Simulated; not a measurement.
## From the elastic tensor of InRh at 3 GPa (stress–strain coefficients) to moduli and sound speeds

Level of theory: DFT PBEsol, scalar-relativistic, plane waves, PAW. Plane waves to 420 eV; Γ-centred k mesh 14×14×14; Fermi-Dirac smearing of 0.15 eV. No spin polarisation.

Symmetry: Pm-3m, No. 221, cubic system. The conventional cell has a = 3.173 Å, b = 3.173 Å, c = 3.173 Å, α = 90.00°, β = 90.00°, γ = 90.00°. Around In (site symmetry m-3m) lie 8 Rh at 2.75 Å. Around Rh (site symmetry m-3m) lie 8 In at 2.75 Å.

In a metal, frequencies and elastic constants depend on the k mesh and the smearing, soft modes and shear constants most.

Relaxed-ion constants (GPa, on the Cartesian axes of the calculation):
```
202.7 181.4 181.4   0.0   0.0   0.0
181.4 202.7 181.4   0.0   0.0   0.0
181.4 181.4 202.7   0.0   0.0   0.0
  0.0   0.0   0.0  96.8   0.0   0.0
  0.0   0.0   0.0   0.0  96.8   0.0
  0.0   0.0   0.0   0.0   0.0  96.8
```

Density 11.322 g/cm³; 2 atoms in 31.93 Å³.

The values that follow are for a polycrystal of randomly turned grains, by Hill's mean where one number stands. In a crystal this anisotropic the Voigt and Reuss bounds lie far apart, so Hill's mean and the sound speeds and Debye temperature from it are rough.

- Bulk modulus, Voigt / Reuss / Hill: 188.5 / 188.5 / 188.5 GPa
- Shear modulus, Voigt / Reuss / Hill: 62.3 / 22.8 / 42.6 GPa
- Young's modulus: 119 GPa
- Poisson ratio: 0.395
- Pugh ratio B/G: 4.43
- Universal anisotropy index: 8.65
- Longitudinal and transverse sound speeds: 4654 and 1939 m/s
- Debye temperature from the mean sound speed: 259 K

Cost: 1 run of about 1.6 core-minutes, on Arm Neoverse V1 (shared hosts).